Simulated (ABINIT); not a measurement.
# AgI (Iodargyrite) (P6_3mc) in ABINIT: band structure with TB-mBJ

Aim: the band structure of AgI (Iodargyrite) with TB-mBJ.

Everything below comes from runs of ABINIT 10.8.3 (patched build). Logs are shortened: lines on timing, memory, paths and dates and some standing lists are left out, and cuts for length are marked. The log counts tension as positive stress, the text compression.

**1. Starting point**

It takes space group P6_3mc (No. 186, hexagonal). The conventional cell has a = 4.590 Å, b = 4.590 Å, c = 7.520 Å, α = 90.00°, β = 90.00°, γ = 120.00°. I (site symmetry 3m) has 4 Ag at 2.78 to 2.82 Å as nearest neighbours. Around Ag (site symmetry 3m) lie 4 I at 2.78 to 2.82 Å.

**2. Band structure, TB-mBJ**

run.abi

```
# Datasets: ground state, then fixed potential
ndtset 2

# Pseudopotentials
pp_dirpath "./"
pseudos "I.LDA_PW-JTH.xml, Ag.LDA_PW-JTH.xml"

# Structure
acell 4.59 4.59 7.52 Angstrom
rprim
     1.0000000000     0.0000000000     0.0000000000
    -0.5000000000     0.8660254038     0.0000000000
     0.0000000000     0.0000000000     1.0000000000
ntypat 2
znucl 53 47
natom 4
typat 1 1 2 2
xred
     0.3333333333     0.6666666667     0.5000000000
     0.6666666667     0.3333333333     0.0000000000
     0.3333333333     0.6666666667     0.1300000000
     0.6666666667     0.3333333333     0.6300000000

# Plane-wave basis
ecut 20.0
pawecutdg 40.0

# Exchange and correlation
ixc -208012
usekden 1
pawxcdev 0

# Bands and occupations
occopt 3
tsmear 0.05 eV

# SCF cycle
nstep 100
diemix 0.3
optforces 0
optstress 0

# Output
iomode 3
prtwf 0
prteig 0
prtebands 0
enunit 1
prtden1 1
prtkden1 1

# Dataset 1
kptopt1 1
ngkpt1 7 7 4
nshiftk1 1
shiftk1 0.0 0.0 0.0
nband1 22
tolvrs1 1.0e-7

# Dataset 2: bands along G-M-K-G-A-L-H-A
iscf2 -2
getden2 1
getkden2 1
nband2 28
nbdbuf2 4
tolwfr2 1.0e-11
kptopt2 -7
ndivsm2 6
prteig2 1
prtvol2 -3
kptbounds2
     0.0000000000     0.0000000000     0.0000000000
     0.5000000000     0.0000000000     0.0000000000
     0.3333333333     0.3333333333     0.0000000000
     0.0000000000     0.0000000000     0.0000000000
     0.0000000000     0.0000000000     0.5000000000
     0.5000000000     0.0000000000     0.5000000000
     0.3333333333     0.3333333333     0.5000000000
     0.0000000000     0.0000000000     0.5000000000
```

Potentials or basis: JTH PAW LDA v2.0.

On the command line:

```sh
$ mpirun --bind-to none -np 4 abinit run.abi > log 2>&1
```

run.abo:

```text
.Version 10.8.3 of ABINIT
 DATASET    1 : space group P6_3 m c (#186); Bravais hP (primitive hexag.)
================================================================================
 Values of the parameters that define the memory need for DATASET  1.
     intxc =       0    ionmov =       0      iscf =       7    lmnmax =      18
     lnmax =       6     mgfft =      60  mpssoang =       3    mqgrid =    4046
     natom =       4  nloc_mem =       2    nspden =       1   nspinor =       1
    nsppol =       1      nsym =      12    n1xccc =       1    ntypat =       2
    occopt =       3   xclevel =       2
       mpw =        3978          nfft =       77760          nkpt =          24
Pmy_natom=         1
 PAW method is used; the additional fine FFT grid is defined by:
   mgfftf=        90    nfftf =    225000
================================================================================
================================================================================

 DATASET    2 : space group P6_3 m c (#186); Bravais hP (primitive hexag.)
================================================================================
 Values of the parameters that define the memory need for DATASET  2.
     intxc =       0    ionmov =       0      iscf =      -2    lmnmax =      18
     lnmax =       6     mgfft =      60  mpssoang =       3    mqgrid =    4046
     natom =       4  nloc_mem =       2    nspden =       1   nspinor =       1
    nsppol =       1      nsym =      12    n1xccc =       1    ntypat =       2
    occopt =       3   xclevel =       2
       mpw =        3994          nfft =       77760          nkpt =          69
Pmy_natom=         1
 PAW method is used; the additional fine FFT grid is defined by:
   mgfftf=        90    nfftf =    225000
================================================================================
================================================================================

--------------------------------------------------------------------------------
------------- Echo of variables that govern the present computation ------------
--------------------------------------------------------------------------------
 -outvars: echo values of preprocessed input variables --------
            acell      8.6738429179E+00  8.6738429179E+00  1.4210740467E+01 Bohr
              amu      1.26904470E+02  1.07868200E+02
           diemix      3.00000000E-01
             ecut      2.00000000E+01 Hartree
           enunit           1
           getden1          0
           getden2          1
          getkden1          0
          getkden2          1
             iscf1          7
             iscf2         -2
              ixc     -208012
           jdtset        1    2
           kptopt1          1
           kptopt2         -7
         kptrlatt        7    0    0      0    7    0      0    0    4
          kptrlen1     5.68429619E+01
          kptrlen2     3.00000000E+01
            natom           4
            nband1         22
            nband2         28
           nbdbuf1          0
           nbdbuf2          4
           ndtset           2
           ndivsm1          0
           ndivsm2          6
            ngfft          36      36      60
          ngfftdg          50      50      90
             nkpt1         24
             nkpt2         69
            nstep         100
             nsym          12
           ntypat           2
           occopt           3
        optforces           0
        optstress           0
        pawecutdg      4.00000000E+01 Hartree
         pawxcdev           0
        prtebands           0
           prteig1          0
           prteig2          1
          prtkden           1
           prtvol1          0
           prtvol2         -3
            prtwf           0
            rprim      1.0000000000E+00  0.0000000000E+00  0.0000000000E+00
                      -5.0000000000E-01  8.6602540380E-01  0.0000000000E+00
                       0.0000000000E+00  0.0000000000E+00  1.0000000000E+00
           shiftk1     0.00000000E+00  0.00000000E+00  0.00000000E+00
           shiftk2     5.00000000E-01  5.00000000E-01  5.00000000E-01
          spgroup         186
[... 950 lines left out ...]
  3.74E-12  8.71E-12  2.98E-12  7.99E-12  2.05E-12  2.96E-12  2.41E-12  4.55E-12
  3.03E-12  2.80E-12  5.31E-12  6.46E-12  1.05E-12  8.73E-12  3.06E-12  5.03E-12
  3.19E-12  9.50E-12  3.10E-12  6.94E-12  3.03E-12  4.65E-12  2.88E-12  4.09E-12
  2.78E-12  5.88E-12  1.33E-09  6.19E-09
 -5.3675E-01 -5.3675E-01 -2.2532E-01 -2.2532E-01 -2.1881E-01 -2.1881E-01
 -2.1881E-01 -2.1881E-01 -1.7476E-01 -1.7476E-01 -1.7476E-01 -1.7476E-01
 -1.2756E-01 -1.2756E-01 -8.9433E-02 -8.9433E-02 -8.9433E-02 -8.9433E-02
  6.3766E-02  6.3766E-02  1.6688E-01  1.6688E-01  1.7849E-01  1.7849E-01
  1.7849E-01  1.7849E-01  3.1850E-01  3.1852E-01

Result for kinetic energy density :

--------------------------------------------------------------------------------
 Total kinetic energy density [Ha/Bohr^3]
)     Maximum=    6.1651E-01  at reduced coord.    0.7600    0.3800    0.6444
)     Minimum=    1.9889E-04  at reduced coord.    0.0000    0.0000    0.2889
   Integrated=    2.7608E+01
--------------------------------------------------------------------------------

--- !ResultsGS
iteration_state: {dtset: 2, }
comment   : Summary of ground state results
lattice_vectors:
- [  8.6738429,   0.0000000,   0.0000000, ]
- [ -4.3369215,   7.5117683,   0.0000000, ]
- [  0.0000000,   0.0000000,  14.2107405, ]
lattice_lengths: [   8.67384,    8.67384,   14.21074, ]
lattice_angles: [ 90.000,  90.000, 120.000, ] # degrees, (23, 13, 12)
lattice_volume:   9.2591356E+02
convergence: {deltae:  0.000E+00, res2:  0.000E+00, residm:  9.999E-12, diffor:  0.000E+00, }
etotal    :  -7.55234459E+01
entropy   :   0.00000000E+00
fermie    :  -2.60734516E-02
cartesian_stress_tensor: null
pressure_GPa: null
xred      :
- [  3.3333E-01,   6.6667E-01,   5.0000E-01,  I]
- [  6.6667E-01,   3.3333E-01,   0.0000E+00,  I]
- [  3.3333E-01,   6.6667E-01,   1.3000E-01, Ag]
- [  6.6667E-01,   3.3333E-01,   6.3000E-01, Ag]
cartesian_forces: null
force_length_stats: {min: null, max: null, mean: null, }
...

 Integrated electronic density in atomic spheres:
 ------------------------------------------------
 Atom  Sphere_radius  Integrated_density
    1        2.30022          4.10036969
    2        2.30022          4.10036969
    3        2.51516          9.73466672
    4        2.51516          9.73466672

================================================================================

 ----iterations are completed or convergence reached----

 Mean square residual over all n,k,spin=   50.601E-13; max=  99.992E-13
 reduced coordinates (array xred) for    4 atoms
       0.333333333333      0.666666666667      0.500000000000
       0.666666666667      0.333333333333      0.000000000000
       0.333333333333      0.666666666667      0.130000000000
       0.666666666667      0.333333333333      0.630000000000

 cartesian coordinates (angstrom) at end:
    1      0.00000000000000     2.65003773562800     3.76000000000000
    2      2.29500000000000     1.32501886781400     0.00000000000000
    3      0.00000000000000     2.65003773562800     0.97760000000000
    4      2.29500000000000     1.32501886781400     4.73760000000000
 length scales=  8.673842917917  8.673842917917 14.210740466827 bohr
              =  4.590000000000  4.590000000000  7.520000000000 angstroms
 Eigenvalues (   eV  ) for nkpt=  69  k points:
 kpt#   1, nband= 28, wtk=  1.00000, kpt=  0.0000  0.0000  0.0000 (reduced coord)
 -14.73444  -14.47153   -6.10141   -6.02645   -6.02645   -5.95923   -5.86134   -5.86134
  -4.80391   -4.80391   -4.72170   -4.72170   -4.64397   -2.75972   -2.75972   -2.09937
  -2.09407   -2.09407    0.61933    1.71250    4.62749    4.62749    4.70992    5.43734
   5.43734    6.38738    7.17193    7.17193
 kpt#   2, nband= 28, wtk=  1.00000, kpt=  0.0455  0.0000  0.0000 (reduced coord)
 -14.73000  -14.46929   -6.09794   -6.02909   -6.02338   -5.95442   -5.85929   -5.85652
  -4.80643   -4.80425   -4.72612   -4.72055   -4.63720   -2.80686   -2.77945   -2.15164
  -2.11039   -2.10505    0.68513    1.76976    4.55007    4.65345    4.75630    5.39493
   5.47918    6.33298    7.05414    7.13773
 kpt#   3, nband= 28, wtk=  1.00000, kpt=  0.0909  0.0000  0.0000 (reduced coord)
 -14.71696  -14.46283   -6.08795   -6.03744   -6.01444   -5.94106   -5.85131   -5.84224
  -4.81391   -4.80483   -4.73656   -4.71732   -4.61928   -2.93887   -2.83643   -2.30493
  -2.14525   -2.13745    0.86301    1.92684    4.38438    4.72571    4.84867    5.29273
   5.60259    6.18646    6.81932    7.06292
 kpt#   4, nband= 28, wtk=  1.00000, kpt=  0.1364  0.0000  0.0000 (reduced coord)
 -14.69608  -14.45280   -6.07307   -6.05061   -6.00050   -5.92393   -5.83243   -5.81907
[... 314 lines left out ...]
 -14.59292  -14.59292   -6.13204   -6.13204   -5.94642   -5.94642   -5.93853   -5.93853
  -4.75761   -4.75761   -4.75496   -4.75496   -3.48256   -3.48256   -2.58382   -2.58382
  -2.49246   -2.49246    1.93552    1.93552    4.24256    4.24256    4.95888    4.95888
   5.03495    5.03495    8.34650    8.35655
 kpt#  68, nband= 28, wtk=  1.00000, kpt=  0.0256  0.0256  0.5000 (reduced coord)
 -14.60247  -14.60247   -6.13144   -6.13144   -5.95210   -5.95210   -5.95024   -5.95024
  -4.75609   -4.75609   -4.75543   -4.75543   -3.47349   -3.47349   -2.47403   -2.47403
  -2.44841   -2.44841    1.78870    1.78870    4.43715    4.43715    4.88901    4.88901
   4.92160    4.92160    8.48516    8.49724
 kpt#  69, nband= 28, wtk=  1.00000, kpt=  0.0000  0.0000  0.5000 (reduced coord)
 -14.60572  -14.60572   -6.13140   -6.13140   -5.95401   -5.95401   -5.95401   -5.95401
  -4.75554   -4.75554   -4.75554   -4.75554   -3.47109   -3.47109   -2.43361   -2.43361
  -2.43361   -2.43361    1.73515    1.73515    4.54114    4.54114    4.85697    4.85697
   4.85697    4.85697    8.66672    8.66738

== END DATASET(S) ==============================================================
================================================================================

 -outvars: echo values of variables after computation  --------
            acell      8.6738429179E+00  8.6738429179E+00  1.4210740467E+01 Bohr
           etotal1    -7.5523445930E+01
            fcart1     9.9999999999E+99  9.9999999999E+99  9.9999999999E+99
                       9.9999999999E+99  9.9999999999E+99  9.9999999999E+99
                       9.9999999999E+99  9.9999999999E+99  9.9999999999E+99
                       9.9999999999E+99  9.9999999999E+99  9.9999999999E+99
            rprim      1.0000000000E+00  0.0000000000E+00  0.0000000000E+00
                      -5.0000000000E-01  8.6602540380E-01  0.0000000000E+00
                       0.0000000000E+00  0.0000000000E+00  1.0000000000E+00
           strten1     9.9999999999E+99  9.9999999999E+99  9.9999999999E+99
                       9.9999999999E+99  9.9999999999E+99  9.9999999999E+99
           xangst      3.2990491417E-17  2.6500377356E+00  3.7600000000E+00
                       2.2950000000E+00  1.3250188678E+00  0.0000000000E+00
                       3.2990491417E-17  2.6500377356E+00  9.7760000000E-01
                       2.2950000000E+00  1.3250188678E+00  4.7376000000E+00
             xred      3.3333333333E-01  6.6666666667E-01  5.0000000000E-01
                       6.6666666667E-01  3.3333333333E-01  0.0000000000E+00
                       3.3333333333E-01  6.6666666667E-01  1.3000000000E-01
                       6.6666666667E-01  3.3333333333E-01  6.3000000000E-01
 Calculation completed.
```

Wall time 8.5 min (4 MPI ranks of Intel Xeon Platinum 8375C at 2.90GHz (Ice Lake), shared host); peak memory 0.76 GiB.

What came out:

* Band gap on the k mesh: 2.71 eV, direct
* Band gap along the path: 2.71 eV, direct
* Valence electrons inside the program's atomic spheres: I 4.10; Ag 9.73

Levels at the corners of the path, in eV from the valence-band top:
| point | band 14 | band 15 | band 16 | band 17 | band 18 | band 19 | band 20 | band 21 | band 22 | band 23 |
| --- | --- | --- | --- | --- | --- | --- | --- | --- | --- | --- |
| Γ | -0.67 | -0.67 | -0.01 | 0.00 | 0.00 | 2.71 | 3.81 | 6.72 | 6.72 | 6.80 |
| M | -2.20 | -1.87 | -1.60 | -0.85 | -0.59 | 4.35 | 4.56 | 5.68 | 6.88 | 7.01 |
| K | -2.23 | -2.21 | -1.29 | -1.29 | -1.06 | 5.28 | 5.37 | 5.37 | 7.61 | 7.61 |
| Γ | -0.67 | -0.67 | -0.01 | 0.00 | 0.00 | 2.71 | 3.81 | 6.72 | 6.72 | 6.80 |
| A | -1.38 | -0.34 | -0.34 | -0.34 | -0.34 | 3.83 | 3.83 | 6.64 | 6.64 | 6.95 |
| L | -2.40 | -1.08 | -1.08 | -1.07 | -1.07 | 4.30 | 4.30 | 5.77 | 5.77 | 8.26 |
| H | -2.38 | -1.62 | -1.62 | -1.00 | -1.00 | 4.91 | 4.91 | 6.58 | 6.58 | 6.83 |
| A | -1.38 | -0.34 | -0.34 | -0.34 | -0.34 | 3.83 | 3.83 | 6.64 | 6.64 | 6.95 |

Caveat: the constant c of TB-mBJ comes from the pseudo density here, which moves gaps by up to 0.3 eV between sets of potentials; the PAW data sets were made with another functional, which shifts forces and pressure a little; spin-orbit coupling is left out, which moves the levels of the heavy elements.
